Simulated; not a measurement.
A run on Ni3Ge that went wrong

Someone meant to compute Ni3Ge with PBE, plane waves and PAW and wrote this input.

```yaml
crystal:
  lattice:
    - [3.5303341067, 0.0, 0.0]
    - [0.0, 3.5303341067, 0.0]
    - [0.0, 0.0, 3.5303341067]
  atoms:
    - { symbol: Ni, position: [0.5, 0.0, 0.5] }
    - { symbol: Ni, position: [0.0, 0.5, 0.5] }
    - { symbol: Ni, position: [0.5, 0.5, 0.0] }
    - { symbol: Ge, position: [0.0, 0.0, 0.0] }
basis:
  ecutwfc: 420
kpoints:
  mp_grid: { grid: [12, 12, 12] }
hamiltonian:
  xc: pbe
scf:
  occupations: { method: gaussian, width: 0.1 }
  smearing: 0.1
output:
  forces: true
  stress: true
  eigenvalues: true
```

Command:

```bash
dft run input.yaml --threads 1 --pin off --max-ram 2560MiB --backend cpu --events-out ev --progress --plain --runs-dir out
```

Output, shortened:

```text
Error: YAML parse error: error: line 19 column 3: unknown field `smearing`, expected one of max_iter, algorithm, n_extra_bands, self_checks, convergence, lower_state_search, omitted_lower_state_checks, lower_solution_reach, mixing, occupations, eigensolver, initial_density, exx
  --> <input>:19:3
   |
17 | scf:
18 |   occupations: { method: gaussian, width: 0.1 }
19 |   smearing: 0.1
   |   ^ unknown field `smearing`, expected one of max_iter, algorithm, n_extra_bands, self_checks, convergence, lower_state_search, omitted_lower_state_checks, lower_solution_reach, mixing, occupations, eigensolver, initial_density, exx
20 | output:
21 |   forces: true
   |
```

Problem. Why did this happen?

Solution. The fault is a key that the program doesn't know. The parser takes only the keys that it knows. The cure is the key removed, its setting being given under the right name.

Mended input, as a difference:

```diff
 scf:
-  smearing: 0.1
```

With the mended input the run converges and gives a pressure of 8.44 GPa, no gap.

Time of the mended run: 8.7 s on 1 thread of Intel(R) Xeon(R) Platinum 8259CL CPU @ 2.50GHz (Skylake/Cascade Lake), with other jobs on the host, peak memory 0.46 GiB.